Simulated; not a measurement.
# BaO2 (I4/mmm): elastic constants with LDA

Aim: the elastic constants of BaO2 with LDA.

Everything below comes from runs of the program. Logs are shortened: lines on timing, memory, paths and dates and some standing lists are left out, and cuts for length are marked.

## (1) The crystal as given

The structure is tetragonal, space group I4/mmm (No. 139). The conventional cell has a = 3.802 Å, b = 3.802 Å, c = 6.779 Å, α = 90.00°, β = 90.00°, γ = 90.00°. Ba (site symmetry 4/mmm) is surrounded by 10 O at 2.65 to 2.79 Å. O (site symmetry 4mm) is surrounded by 1 O at 1.48 Å.

## (2) Elastic constants, LDA

File input.yaml:

```yaml
crystal:
  lattice:
    - [-1.9008, 1.9008, 3.3893]
    - [1.9008, -1.9008, 3.3893]
    - [1.9008, 1.9008, -3.3893]
  atoms:
    - { symbol: Ba, position: [0.0, 0.0, 0.0] }
    - { symbol: O, position: [0.6093, 0.6093, 0.0] }
    - { symbol: O, position: [0.3907, 0.3907, 0.0] }
hamiltonian:
  xc: lda
  pseudopotentials: { kind: paw }
kpoints:
  mp_grid: { grid: [7, 7, 7] }
scf:
  occupations: { method: fixed }
output:
  forces: true
  stress: true
elastic:
  mode: relaxed_ion
  stencil: two_point
```

Potentials or basis: built-in PAW.

Launch:

```
dft run input.yaml --threads 2 --pin off --max-ram 5632MiB --backend cpu --events-out ev --progress --plain --runs-dir out
```

Log:

```text
Warning: RAYON_NUM_THREADS=2 ignored (pool sized by the plan → 2); use --threads N
Engine: dft, x86_64-unknown-linux-gnu
Pseudopotentials: kind: paw
Pseudopotential: Ba, paw, valence charge 10, recommended cutoff 420 eV (normal), Ba.paw
Pseudopotential: O, paw, valence charge 6, recommended cutoff 420 eV (normal), O.paw
Functional definition: SPW92
  exchange = slater_x
  correlation = pw_c
Crystal: 3 atoms, lattice volume = 48.983 Å³
Basis set: ecut = 420 eV, 959 PW (Γ)
Bands: 15, of which v1, the nominal top of the filled ones, is band 11 counted from 1 (10 counted from 0)
Symmetry: 16 space group operations
Space group: I4/mmm (ITA 139), of the structure as read, at distance tolerance 3.7e-5 Å
k-points: 40 of 343
Non-local potential: Ba, projectors of the file, l = 0: 3, l = 1: 2, l = 2: 2, l = 3: 2
Non-local potential: O, projectors of the file, l = 0: 2, l = 1: 2, l = 2: 1
PAW form: soft (Blöchl's): semilocal exchange-correlation on the pseudo side does not see the compensation charge
PAW frozen core: Ba, regenerated for the run's functional, and the local potential with it (the file was generated under x = pbe(κ = 0.804, μ = 0.2195149727645171), c = pbe(β = 0.06672455060314922))
PAW frozen core: O, regenerated for the run's functional, and the local potential with it (the file was generated under x = pbe(κ = 0.804, μ = 0.2195149727645171), c = pbe(β = 0.06672455060314922))
PAW one-centre angular grid: Ba, 194 points (default); XC on 64 Gauss nodes
PAW one-centre angular grid: O, 110 points (default); XC on 64 Gauss nodes
Initial density: superposition of atomic densities (neutral atoms: chi_scale 0, normalization atom), corrected by the library's trained network
Initial wavefunctions: pseudopotential atomic-orbital guess
Functional: x = slater, c = lda
SCF iter   1: F=—  HF=-6891.034432 eV  |F-HF|=—  |Δ(HF+E_count)|=         —  Δρ=1.58e-2  dr2=1.11e-1  ethr=1.77e-3  ⟨swp⟩=4.2  Hψ=3192  notcnv=0  defer=61
preconditioner: auto → none  [insulator: Δε(μ)=1.823 eV  Ē_g=13.716 eV  n_scr=14 (ndim 8)  ℏωp=23.7 eV  f_vac=0.009  ε∞_Penn≈4.0]
SCF iter   2: F=—  HF=-6891.014040 eV  |F-HF|=—  |Δ(HF+E_count)|=   2.04e-2  Δρ=9.57e-3  dr2=3.62e-2  ethr=5.05e-4  ⟨swp⟩=2.9  Hψ=1419  notcnv=0  defer=77
SCF iter   3: F=—  HF=-6891.003722 eV  |F-HF|=—  |Δ(HF+E_count)|=   1.03e-2  Δρ=2.00e-3  dr2=1.04e-3  ethr=1.65e-4  ⟨swp⟩=3.0  Hψ=938  notcnv=0  defer=80
SCF iter   4: F=—  HF=-6891.003549 eV  |F-HF|=—  |Δ(HF+E_count)|=   1.72e-4  Δρ=2.78e-4  dr2=2.00e-5  ethr=4.73e-6  ⟨swp⟩=3.0  Hψ=1064  notcnv=0  defer=80
SCF iter   5: F=—  HF=-6891.003545 eV  |F-HF|=—  |Δ(HF+E_count)|=   4.21e-6  Δρ=3.24e-5  dr2=1.62e-7  ethr=9.09e-8  ⟨swp⟩=2.0  Hψ=799  notcnv=0  defer=65
SCF iter   6: F=—  HF=-6891.003545 eV  |F-HF|=—  |Δ(HF+E_count)|=   2.38e-7  Δρ=7.95e-6  dr2=1.86e-8  ethr=7.36e-10  ⟨swp⟩=2.3  Hψ=994  notcnv=0  defer=46
SCF iter   7: F=—  HF=-6891.003545 eV  |F-HF|=—  |Δ(HF+E_count)|=   3.02e-9  Δρ=1.14e-6  dr2=4.29e-10  ethr=8.47e-11  ⟨swp⟩=2.0  Hψ=876  notcnv=0  defer=46
SCF iter   8: F=—  HF=-6891.003545 eV  |F-HF|=—  |Δ(HF+E_count)|=  7.19e-11  Δρ=7.18e-8  dr2=7.74e-13  ethr=1.95e-12  ⟨swp⟩=2.0  Hψ=852  notcnv=0  defer=46
[... 404 lines left out ...]
--- Band table (eV; the first three rows and the last of 40) ---
  k-point 0: bands = ["-17.7220", "-12.3096", "-5.4942", "-2.3748", "-2.3748", "-2.3495", "1.9684", "4.7555", "4.7555", "7.3232", "7.3232", "11.6489", "12.9046", "13.8064", "15.5505"]
  k-point 1: bands = ["-17.6358", "-12.4248", "-5.5653", "-2.5747", "-2.3338", "-2.2530", "2.0688", "4.0036", "4.8048", "7.0724", "7.7138", "12.5288", "13.7419", "13.8293", "15.1592"]
  k-point 2: bands = ["-17.4544", "-12.5782", "-5.7551", "-2.9901", "-2.7079", "-2.1962", "2.3254", "3.8885", "4.9700", "6.5700", "8.2746", "13.6034", "14.7449", "14.8393", "14.8715"]
  k-point 39: bands = ["-17.4955", "-12.4947", "-6.7014", "-2.6841", "-2.5864", "-1.5962", "2.9102", "4.5529", "4.5984", "8.4589", "8.4750", "10.9323", "13.0031", "14.7667", "15.2915"]
--- Elastic constants: 4 strain directions × 2 members + reference (group order 16) ---
  dense FFT box of the reference and of every strained cell: 30×30×30
  strains applied: 11, 33, 23, 12; error gains: componentwise 1.00 (the most a stress slope's error grows in a printed constant), spectral 1.41 (1 for all six strains in a standard setting)
  reference relaxed by the batch: 5 steps; max|allowed force component| 5.76e-1 eV/Å at the deck's positions, 9.87e-8 at the last accepted step, 1.07e-7 by the solve of record
  largest displacement 1.2e-2 Å; the constants are those of the deck's cell at these positions:
  atoms:
    - { symbol: Ba, position: [1.7060784193164834e-19, 1.7060784193164834e-19, -7.965314717256659e-36] }
    - { symbol: O, position: [0.6075004400304886, 0.6075004400304886, 7.712305754144231e-36] }
    - { symbol: O, position: [0.3924995599695114, 0.3924995599695114, 2.5300896311242498e-37] }
  C = ∂σ_k/∂η_j (tension-positive GPa; Voigt order 11 22 33 23 13 12):
       126.138     54.928     32.673     -0.000      0.000      0.000
        54.928    126.138     32.673      0.000      0.000      0.000
        32.467     32.467    123.539     -0.000      0.000      0.000
         0.000      0.000     -0.000     32.793      0.000      0.000
         0.000      0.000      0.000      0.000     32.793      0.000
         0.000      0.000     -0.000      0.000      0.000     43.974
  reference stress σ⁰ (GPa):      4.478      4.478      4.498      0.000     -0.000     -0.000
  C* (energy form; C + prestress term) asymmetry max|C*_kj − C*_jk| = 1.858e-1 GPa — a small one proves nothing (zero by symmetry where the batch's group is 432, −43m or m−3m); a large one is finite-difference/SCF noise where every solve meets its electron count
  moduli (Voigt/Reuss/Hill, GPa): K = 68.44/67.97/68.21   G = 38.96/37.85/38.41   E = 97.01   ν = 0.263
  mechanically stable: yes (min eigenvalue of sym C = 32.79 GPa)
  the stresses are not corrected for the forces that the relaxations left standing (`elastic.f_tol`)
  strain η (Voigt 11):  stress-route row diagonal C_11 = 126.14 GPa, energy-path curvature d²(F+E_count+ΔE)/dδ²/Ω₀ = 127.52 GPa
         δ    σ_11 (GPa)             F (eV)   n_scf  n_hpsi   n_pw
    -2.000e-3       4.2257       -6891.0133212       2    9591    969   relax 2 steps, max|allowed force component| 6.05e-7 eV/Å
     2.000e-3       4.7303       -6891.0078577       2    9557    971   relax 3 steps, max|allowed force component| 1.10e-7 eV/Å
  strain η (Voigt 33):  stress-route row diagonal C_33 = 123.54 GPa, energy-path curvature d²(F+E_count+ΔE)/dδ²/Ω₀ = 124.61 GPa
         δ    σ_33 (GPa)             F (eV)   n_scf  n_hpsi   n_pw
    -2.000e-3       4.2469       -6891.0133780       2    5987    969   relax 5 steps, max|allowed force component| 4.11e-8 eV/Å
     2.000e-3       4.7410       -6891.0079520       2    5977    983   relax 4 steps, max|allowed force component| 7.73e-7 eV/Å
  strain η (Voigt 23):  stress-route row diagonal C_44 = 32.79 GPa, energy-path curvature d²(F+E_count+ΔE)/dδ²/Ω₀ = 31.27 GPa
         δ    σ_23 (GPa)             F (eV)   n_scf  n_hpsi   n_pw
    -2.000e-3      -0.0656       -6891.0107300       2   15028    970   relax 3 steps, max|allowed force component| 3.75e-5 eV/Å
     2.000e-3       0.0656       -6891.0107300       2   15080    970   relax 3 steps, max|allowed force component| 3.75e-5 eV/Å
  strain η (Voigt 12):  stress-route row diagonal C_66 = 43.97 GPa, energy-path curvature d²(F+E_count+ΔE)/dδ²/Ω₀ = 42.43 GPa
         δ    σ_12 (GPa)             F (eV)   n_scf  n_hpsi   n_pw
    -2.000e-3      -0.0879       -6891.0106378       2    9617    970   relax 3 steps, max|allowed force component| 1.22e-7 eV/Å
     2.000e-3       0.0879       -6891.0106378       2    9573    970   relax 3 steps, max|allowed force component| 1.28e-7 eV/Å
```

elastic_members.tsv:

```text
# convention: tension-positive GPa; Voigt order 11 22 33 23 13 12; engineering shear strains; stresses and constants hold the Pulay correction, whose part of sigma0, of c and of each member's stress the lines and columns named pulay_correction_..._gpa give (of c_energy it is that of c and, on the columns of strains 1 to 3, that of sigma0; of a layer's constants it is that of c in the plane, times a tenth of its plane spacing in ang); where a line pulay_correction_withheld stands none holds it
[... 16 lines left out ...]
5	2.0000000000e-3	4.4777093279e0	4.4777093279e0	4.4974246999e0	-8.6854169364e-16	-2.6056250809e-17	8.7947729047e-2	-6.8910106378e3	-6.8910106378e3	2	9573	970	3	1.2836680640e-7	0.0000000000e0	-7.9979712283e-1	-7.9979712283e-1	-4.7640851494e-1	1.0911055026e-16	1.4792350720e-17	-7.9911241210e-4	2.9321961315e-4	0.0000000000e0
```

It took 30 s on 2 threads of Intel Xeon Platinum 8488C (Sapphire Rapids), shared host; peak memory 0.46 GiB.

What came out:

```
Free energy            : -6891.0107 eV
Pressure               : -4.5 GPa
Band gap on the k mesh : 2.03 eV, indirect (least direct gap 2.04 eV)
Voigt bulk modulus     : 68 GPa
```

Elastic tensor in Voigt notation (GPa, in the Cartesian axes of the cell as first typed):
```
126  55  33   0   0   0
 55 126  33   0   0   0
 32  32 124   0   0   0
  0   0   0  33   0   0
  0   0   0   0  33   0
  0   0   0   0   0  44
```

Caveat: the cell is more than 3 GPa from zero pressure, which shifts response properties; odd divisions of the mesh miss points on the zone boundary, where band edges often lie, so the gap on the mesh can be too wide; the pressure holds a Pulay correction of +0.7 GPa for the finite cutoff; spin-orbit coupling is left out, which moves the levels of the heavy elements; the PAW data sets come from PBE, with cores solved anew for the run's functional, which leaves a small shift of forces and pressure.
